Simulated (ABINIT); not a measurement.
Crystal: CsTiS2.

```
CELL_PARAMETERS angstrom
1.86508 1.07680 7.96478
-1.86508 1.07680 7.96478
0.00000 -2.15360 7.96478
ATOMIC_POSITIONS crystal
Cs 0.83316 0.83316 0.83316
Ti 0.00248 0.00248 0.00248
S 0.39182 0.39182 0.39182
S 0.61254 0.61254 0.61254
```

The cell comes from a database or a generator and needn't be the stable form of this composition.

* Program: ABINIT 10.8.3 (patched build)
* Task: single point
* Functional: PBE
* Potentials or basis: JTH PAW PBE v2.0
* Cutoff: 544 eV
* k mesh: 8 × 8 × 8
* Occupations: fermi-dirac, width 0.05 eV
* Spin: no spin polarisation

On this cell: pressure -0.9 GPa; largest force 0.057 eV/Å; band gap on the k mesh none (metal or under the smearing width).

The same run follows on a disturbed copy (atoms moved at random, drawn with an rms of 0.05 Å):

```
CELL_PARAMETERS angstrom
1.86508 1.07680 7.96478
-1.86508 1.07680 7.96478
0.00000 -2.15360 7.96478
ATOMIC_POSITIONS crystal
Cs 0.83530 0.81698 0.84875
Ti 0.01470 0.97840 0.01730
S 0.38554 0.39230 0.40132
S 0.59540 0.62860 0.61126
```

Question: What changes?

Answer: The energy (extrapolated to zero smearing) moves by +7.9 meV/atom; pressure -1.0 GPa; largest force 0.387 eV/Å; band gap on the k mesh none (metal or under the smearing width).

Forces on the atoms (eV/Å):
```
Cs  -0.090  0.041 -0.005
Ti  -0.347  0.091 -0.134
S    0.160 -0.041 -0.116
S    0.277 -0.091  0.255
```

Stress tensor (GPa, compression positive):
```
-1.46  0.09 -0.29
 0.09 -1.45  0.11
-0.29  0.11 -0.23
```

Timing: of two timed runs behind this (PBE single point; inputs of 4 atoms), the shorter took 7.8 min of wall time and the longer 31 min, on one thread of Arm Neoverse V2. Launch command: `abinit run.abi > log 2>&1`. The hosts were shared with other jobs.
